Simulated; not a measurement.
**From formation energies to a reaction energy: CdO2**

Method: DFT PBE, scalar-relativistic, plane waves, PAW. Settings: cutoff 420 eV, Γ-centred meshes spaced at most about 0.3 Å⁻¹, and about 0.25 Å⁻¹ or finer for metals (2π included), Gaussian smearing. No spin polarisation.

Energies over the elements count from the elements' standard structures at the same level (O₂ as a molecule), with no fitted energy shifts.

All energies are static (0 K, no zero-point motion).

A trial structure of CdO2 (reached from: a cell proposed by chemical analogy; relaxed: space group Pa-3 (No. 205), a = 5.389 Å) has a formation energy of -0.519 eV/atom. It holds O–O pairs (shortest 1.50 Å, as in peroxide). At its composition the lowest mixture among the elements and 2 reference phases computed alike (others may be missing) consists of these:

| phase | source | ΔE_f (eV/atom) |
| --- | --- | --- |
| O2 (gas) | element | 0.000 |
| CdO (Fm-3m) | textbook type | -1.010 |

**Question.** Write the balanced decomposition and find its energy per atom, per formula unit and per mole of formula units.

**Answer.** Balancing Cd and O gives 2 CdO2 → O2 + 2 CdO. The left side holds 6 atoms, and the products take 2/6 (O2) and 4/6 (CdO) of them. The mixture therefore lies at 2/6 × (0.000) + 4/6 × (-1.010) = -0.673 eV/atom. The reaction energy is -0.673 − (-0.519) = -0.154 eV/atom. Times 3 atoms that is -0.462 eV per CdO2, and times 96.485 it is -45 kJ per mole of CdO2. Decomposition is downhill, so the trial structure is unstable against this mixture. Entropy of the gas would favour the products further at finite temperature.
